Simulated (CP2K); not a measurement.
# P2Ru (Pnnm) in CP2K: settings compared, part 2 of 3

CP2K 2026.2.

### Step 3. Band structure, LDA

Input file p2ru_bands.inp:

```
&GLOBAL
  PROJECT p2ru_bands
  RUN_TYPE ENERGY_FORCE
  PRINT_LEVEL LOW
&END GLOBAL
&FORCE_EVAL
  METHOD QS
  STRESS_TENSOR ANALYTICAL
  &DFT
    BASIS_SET_FILE_NAME BASIS_MOLOPT_UZH
    POTENTIAL_FILE_NAME GTH_POTENTIALS
    &MGRID
      CUTOFF 450
      REL_CUTOFF 60
      NGRIDS 5
    &END MGRID
    &QS
      METHOD GPW
      EPS_DEFAULT 1.0E-9
    &END QS
    &KPOINTS
      SCHEME MONKHORST-PACK 5 5 9
      GAMMA_CENTERED T
      SYMMETRY T
      SYMMETRY_BACKEND SPGLIB
    &END KPOINTS
    &SCF
      SCF_GUESS ATOMIC
      EPS_SCF 1.0E-6
      MAX_SCF 100
      ADDED_MOS 24
      CHOLESKY OFF
      EPS_EIGVAL 1.0E-7
      &DIAGONALIZATION ON
        ALGORITHM STANDARD
      &END DIAGONALIZATION
      &MIXING ON
        METHOD BROYDEN_MIXING
        ALPHA 0.4
        BETA 1.5
        NBUFFER 8
      &END MIXING
      &SMEAR ON
        METHOD FERMI_DIRAC
        ELECTRONIC_TEMPERATURE 1160.45
      &END SMEAR
    &END SCF
    &XC
      &XC_FUNCTIONAL
        &LDA_X
        &END LDA_X
        &LDA_C_PW
        &END LDA_C_PW
      &END XC_FUNCTIONAL
    &END XC
    &PRINT
      &KPOINTS ON
      &END KPOINTS
      &MULLIKEN ON
      &END MULLIKEN
      &MO ON
        ENERGIES T
        OCCUPATION_NUMBERS T
        &EACH
          QS_SCF 0
        &END EACH
        ADD_LAST NUMERIC
      &END MO
      &LOWDIN ON
      &END LOWDIN
      &HIRSHFELD ON
        SHAPE_FUNCTION DENSITY
      &END HIRSHFELD
      &BAND_STRUCTURE
        FILE_NAME bands.bs
        ADDED_MOS 2
        &KPOINT_SET
          UNITS B_VECTOR
          NPOINTS 8
          SPECIAL_POINT GAMMA 0.00000000 0.00000000 0.00000000
          SPECIAL_POINT X 0.00000000 0.00000000 0.50000000
          SPECIAL_POINT S 0.50000000 0.00000000 0.50000000
          SPECIAL_POINT Y 0.50000000 0.00000000 0.00000000
          SPECIAL_POINT GAMMA 0.00000000 0.00000000 0.00000000
          SPECIAL_POINT Z 0.00000000 0.50000000 0.00000000
          SPECIAL_POINT U 0.00000000 0.50000000 0.50000000
          SPECIAL_POINT R 0.50000000 0.50000000 0.50000000
          SPECIAL_POINT T 0.50000000 0.50000000 0.00000000
          SPECIAL_POINT Z 0.00000000 0.50000000 0.00000000
        &END KPOINT_SET
        &KPOINT_SET
          UNITS B_VECTOR
          NPOINTS 8
          SPECIAL_POINT Y 0.50000000 0.00000000 0.00000000
          SPECIAL_POINT T 0.50000000 0.50000000 0.00000000
        &END KPOINT_SET
        &KPOINT_SET
          UNITS B_VECTOR
          NPOINTS 8
          SPECIAL_POINT U 0.00000000 0.50000000 0.50000000
          SPECIAL_POINT X 0.00000000 0.00000000 0.50000000
        &END KPOINT_SET
        &KPOINT_SET
          UNITS B_VECTOR
          NPOINTS 8
          SPECIAL_POINT S 0.50000000 0.00000000 0.50000000
          SPECIAL_POINT R 0.50000000 0.50000000 0.50000000
        &END KPOINT_SET
      &END BAND_STRUCTURE
    &END PRINT
  &END DFT
  &SUBSYS
    &CELL
      ABC 5.1169000000 5.8915000000 2.8709000000
      ALPHA_BETA_GAMMA 90.0000000000 90.0000000000 90.0000000000
      PERIODIC XYZ
    &END CELL
    &COORD
      SCALED
      Ru  0.5000000000 0.5000000000 0.5000000000
      Ru  0.0000000000 0.0000000000 0.0000000000
      P   0.3383000000 0.8727000000 0.5000000000
      P   0.6617000000 0.1273000000 0.5000000000
      P   0.8383000000 0.6273000000 0.0000000000
      P   0.1617000000 0.3727000000 0.0000000000
    &END COORD
    &KIND Ru
      BASIS_SET TZVP-MOLOPT-PBE-GTH-q16
      POTENTIAL GTH-PADE-q16
    &END KIND
    &KIND P
      BASIS_SET TZVP-MOLOPT-PBE-GTH-q5
      POTENTIAL GTH-PADE-q5
    &END KIND
    &PRINT
      &ATOMIC_COORDINATES ON
      &END ATOMIC_COORDINATES
      &CELL ON
      &END CELL
    &END PRINT
  &END SUBSYS
  &PRINT
    &FORCES ON
    &END FORCES
    &STRESS_TENSOR ON
    &END STRESS_TENSOR
  &END PRINT
&END FORCE_EVAL
```

Potentials or basis: GTH_POTENTIALS Ru GTH-PADE-q16, P GTH-PADE-q5; TZVP-MOLOPT-PBE-GTH basis.

Run with:

```bash
> OMP_NUM_THREADS=1 mpirun -n 4 cp2k.psmp -i p2ru_bands.inp -o p2ru_bands.out
```

p2ru_bands.out:

```text

 CP2K| version string:                                       CP2K version 2026.2
 CP2K| Input file name                                            p2ru_bands.inp

 GLOBAL| Force Environment number                                              1
 GLOBAL| Basis set file name                                    BASIS_MOLOPT_UZH
 GLOBAL| Potential file name                                      GTH_POTENTIALS
 GLOBAL| MM Potential file name                                     MM_POTENTIAL
 GLOBAL| Coordinate file name                                      __STD_INPUT__
 GLOBAL| Method name                                                        CP2K
 GLOBAL| Project name                                                 p2ru_bands
 GLOBAL| Run type                                                   ENERGY_FORCE
 GLOBAL| FFT library                                                       FFTW3
 GLOBAL| Diagonalization library                                       ScaLAPACK
 GLOBAL| Cholesky decomposition library                                ScaLAPACK
 GLOBAL| DGEMM library                                                      BLAS
 GLOBAL| Direct generalized diagonalization requested                          F
 GLOBAL| Matrix multiplication library                                 ScaLAPACK
 GLOBAL| Global print level                                                  LOW
 GLOBAL| Total number of message passing processes                             4
 GLOBAL| Number of threads for this process                                    1
 GLOBAL| CPU model name           Intel(R) Xeon(R) Platinum 8259CL CPU @ 2.50GHz

 CELL| Volume [angstrom^3]:                                            86.546773
 CELL| Vector a [angstrom]:       5.117     0.000     0.000   |a| =     5.116900
 CELL| Vector b [angstrom]:       0.000     5.892     0.000   |b| =     5.891500
 CELL| Vector c [angstrom]:       0.000     0.000     2.871   |c| =     2.870900
 CELL| Angle (b,c), alpha [degree]:                                    90.000000
 CELL| Angle (a,c), beta  [degree]:                                    90.000000
 CELL| Angle (a,b), gamma [degree]:                                    90.000000
 CELL| Numerically orthorhombic:                                             YES
 CELL| Periodicity                                                           XYZ

 CELL_REF| Volume [angstrom^3]:                                        86.546773
 CELL_REF| Vector a [angstrom     5.117     0.000     0.000   |a| =     5.116900
 CELL_REF| Vector b [angstrom     0.000     5.892     0.000   |b| =     5.891500
[... 983 lines left out ...]
       2     Ru       1         17.862802                             -1.862802
       3     P        2          4.052264                              0.947736
       4     P        2          4.052264                              0.947736
       5     P        2          4.061783                              0.938217
       6     P        2          4.061782                              0.938218
 # Total charge                             52.000000                  0.000000

 KPOINTS| Band Structure Calculation
 KPOINTS| Number of k-point sets                                               4
 KPOINTS| Number of added MOs/bands                                            2
 KPOINTS| Number of k-points in set    1                                      73
 KPOINTS| In units of b-vector [2pi/Bohr]
 KPOINTS| Special point     1       GAMMA     0.000000     0.000000     0.000000
 KPOINTS| Special point     2           X     0.000000     0.000000     0.500000
 KPOINTS| Special point     3           S     0.500000     0.000000     0.500000
 KPOINTS| Special point     4           Y     0.500000     0.000000     0.000000
 KPOINTS| Special point     5       GAMMA     0.000000     0.000000     0.000000
 KPOINTS| Special point     6           Z     0.000000     0.500000     0.000000
 KPOINTS| Special point     7           U     0.000000     0.500000     0.500000
 KPOINTS| Special point     8           R     0.500000     0.500000     0.500000
 KPOINTS| Special point     9           T     0.500000     0.500000     0.000000
 KPOINTS| Special point    10           Z     0.000000     0.500000     0.000000
 KPOINTS| Number of k-points in set    2                                       9
 KPOINTS| In units of b-vector [2pi/Bohr]
 KPOINTS| Special point     1           Y     0.500000     0.000000     0.000000
 KPOINTS| Special point     2           T     0.500000     0.500000     0.000000
 KPOINTS| Number of k-points in set    3                                       9
 KPOINTS| In units of b-vector [2pi/Bohr]
 KPOINTS| Special point     1           U     0.000000     0.500000     0.500000
 KPOINTS| Special point     2           X     0.000000     0.000000     0.500000
 KPOINTS| Number of k-points in set    4                                       9
 KPOINTS| In units of b-vector [2pi/Bohr]
 KPOINTS| Special point     1           S     0.500000     0.000000     0.500000
 KPOINTS| Special point     2           R     0.500000     0.500000     0.500000

 ENERGY| Total FORCE_EVAL ( QS ) energy [hartree]           -216.185087137503928

 FORCES| Atomic forces [hartree/bohr]
 FORCES|   Atom     x               y               z               |f|
 FORCES|      1  2.59445910E-09  6.05735179E-10 -1.88491216E-08   1.90364786E-08
 FORCES|      2 -1.67942334E-09  4.75331149E-08  3.14785856E-08   5.70361186E-08
 FORCES|      3 -1.67890238E-03 -2.48096632E-03 -3.58648875E-09   2.99564803E-03
 FORCES|      4  1.67895507E-03  2.48096071E-03 -3.59641473E-09   2.99567290E-03
 FORCES|      5 -1.67895135E-03  2.48092373E-03  9.97870076E-10   2.99564019E-03
 FORCES|      6  1.67890490E-03 -2.48093714E-03  9.35040772E-10   2.99562527E-03
 FORCES| Sum     7.15361706E-09  2.91112055E-08  7.37947144E-09
 FORCES| Total atomic force                                       3.08722063E-08

 STRESS| Analytical stress tensor [bar]
 STRESS|                        x                   y                   z
 STRESS|      x       -4.02471942102E+04   1.76428121326E-01   1.07058261838E-02
 STRESS|      y        1.76428121326E-01  -5.16419116994E+04   6.25901587587E-03
 STRESS|      z        1.07058261838E-02   6.25901587587E-03  -2.74619008383E+04
 STRESS| 1/3 Trace                                            -3.97836689160E+04
 STRESS| Determinant                                          -5.70779694621E+13

 STRESS| Eigenvectors and eigenvalues of the analytical stress tensor [bar]
 STRESS|                        1                   2                   3
 STRESS| Eigenvalues  -5.16419117022E+04  -4.02471942075E+04  -2.74619008383E+04
 STRESS|      x          -0.000015483326      0.999999999880      0.000000837358
 STRESS|      y           0.999999999880      0.000015483326      0.000000258857
 STRESS|      z          -0.000000258844     -0.000000837362      1.000000000000
```

bands.bs:

```text
# Set 1: 10 special points, 73 k-points, 52 bands
#  Special point 1          0.00000000     0.00000000     0.00000000  GAMMA
#  Special point 2          0.00000000     0.00000000     0.50000000  X
#  Special point 3          0.50000000     0.00000000     0.50000000  S
#  Special point 4          0.50000000     0.00000000     0.00000000  Y
#  Special point 5          0.00000000     0.00000000     0.00000000  GAMMA
#  Special point 6          0.00000000     0.50000000     0.00000000  Z
#  Special point 7          0.00000000     0.50000000     0.50000000  U
#  Special point 8          0.50000000     0.50000000     0.50000000  R
#  Special point 9          0.50000000     0.50000000     0.00000000  T
#  Special point 10         0.00000000     0.50000000     0.00000000  Z
#  Point 1      Spin 1:     0.00000000     0.00000000     0.00000000       0.01369863
#   Band    Energy [eV]     Occupation
       1   -60.90343219     2.00000000
       2   -60.90334562     2.00000000
       3   -31.28608481     2.00000000
       4   -31.28061820     2.00000000
       5   -31.13666064     2.00000000
       6   -31.13240818     2.00000000
[... 1448 lines left out ...]
      51    29.45287899     0.00000000
      52    29.81053035     0.00000000
#  Point 28     Spin 1:     0.31250000     0.00000000     0.00000000       0.01369863
#   Band    Energy [eV]     Occupation
       1   -60.90364263     2.00000000
       2   -60.90276713     2.00000000
       3   -31.28624587     2.00000000
       4   -31.28347004     2.00000000
       5   -31.13505583     2.00000000
       6   -31.13260413     2.00000000
[... 17 lines left out ...]
      24    10.12558906     2.00000000
      25    10.47362969     2.
```

It took 37 s on 4 MPI ranks of Intel Xeon Platinum 8259CL at 2.50GHz (Skylake/Cascade Lake), shared host.

What came out:

| Item | Value |
| --- | --- |
| Free energy | -5882.6954 eV |
| Pressure | -4.0 GPa |
| Largest force | 0.154 eV/Å |
| Band gap on the k mesh | 0.64 eV, indirect (least direct gap 0.98 eV) |
| Band gap along the path | 0.53 eV, indirect (least direct gap 1.22 eV) |
| Mulliken charges | Ru -0.64; P +0.32 e |
| Hirshfeld charges | Ru +0.06; P -0.03 e |

Forces on the atoms (eV/Å):
```
Ru   0.000  0.000  0.000
Ru   0.000  0.000  0.000
P   -0.086 -0.128  0.000
P    0.086  0.128  0.000
P   -0.086  0.128  0.000
P    0.086 -0.128  0.000
```

Stress tensor (GPa, compression positive):
```
-4.02  0.00  0.00
 0.00 -5.16  0.00
 0.00  0.00 -2.75
```

Levels at the corners of the path, in eV from the valence-band top:
```csv
point,band 23,band 24,band 25,band 26,band 27,band 28,band 29,band 30
Γ,-1.13,-0.78,-0.44,-0.16,1.60,3.11,3.56,4.01
X,-1.05,-1.05,-0.85,-0.85,1.22,1.22,3.11,3.11
S,-2.02,-2.02,-1.15,-1.15,2.13,2.13,3.42,3.42
Y,-1.04,-1.04,-0.41,-0.41,3.93,3.93,3.96,3.96
Γ,-1.13,-0.78,-0.44,-0.16,1.60,3.11,3.56,4.01
Z,-0.58,-0.58,-0.52,-0.52,2.82,2.82,3.15,3.15
U,-1.87,-1.87,0.00,0.00,1.42,1.42,2.00,2.00
R,-1.45,-1.45,-0.27,-0.27,1.63,1.63,2.83,2.83
T,-0.50,-0.50,-0.30,-0.30,2.71,2.71,4.13,4.13
Z,-0.58,-0.58,-0.52,-0.52,2.82,2.82,3.15,3.15
Y,-1.04,-1.04,-0.41,-0.41,3.93,3.93,3.96,3.96
T,-0.50,-0.50,-0.30,-0.30,2.71,2.71,4.13,4.13
U,-1.87,-1.87,0.00,0.00,1.42,1.42,2.00,2.00
X,-1.05,-1.05,-0.85,-0.85,1.22,1.22,3.11,3.11
S,-2.02,-2.02,-1.15,-1.15,2.13,2.13,3.42,3.42
R,-1.45,-1.45,-0.27,-0.27,1.63,1.63,2.83,2.83
```

Caveat: Mulliken charges move with the basis; the mesh misses the band edges, which the band path finds closer together; the basis of atomic orbitals isn't converged, which shifts pressures, moduli and gaps. LDA gaps usually lie below the measured ones, often by a third to a half.

(Continued in part 3 of 3.)
